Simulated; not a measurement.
NaBi:

```xyz
2
Lattice="3.4052 0.0000 0.0000 0.0000 3.4052 0.0000 0.0000 0.0000 4.8671" Properties=species:S:1:pos:R:3 pbc="T T T"
Bi    0.0000    0.0000    0.0000
Na    1.7026    1.7026    2.4336
```

The cell is a database's computed one.

Program: an electronic-structure code. Alike in all runs: potentials or basis built-in PAW; no spin polarisation; cell as given; k mesh 8 × 8 × 6; cutoff (eV) 420.

Order these runs on this cell by their pressure, lowest first.
A. level PBE; smearing gaussian 0.025 eV
B. level LDA; smearing gaussian 0.1 eV
C. level BLYP; smearing methfessel-paxton 0.2 eV

B (-2.0 GPa), A (0.8 GPa), C (2.5 GPa).

Caveats: the PAW data sets come from PBE, with cores solved anew for the run's functional, which leaves a small shift of forces and pressure (some runs).

Time and hardware: 3 timed runs behind this (inputs of 2 atoms) took 4.3 to 8.2 s of wall time each, on 2 threads of Intel Xeon at 2.5 GHz (Skylake/Cascade Lake). The hosts were shared, so the times are rough. The program was a development build.
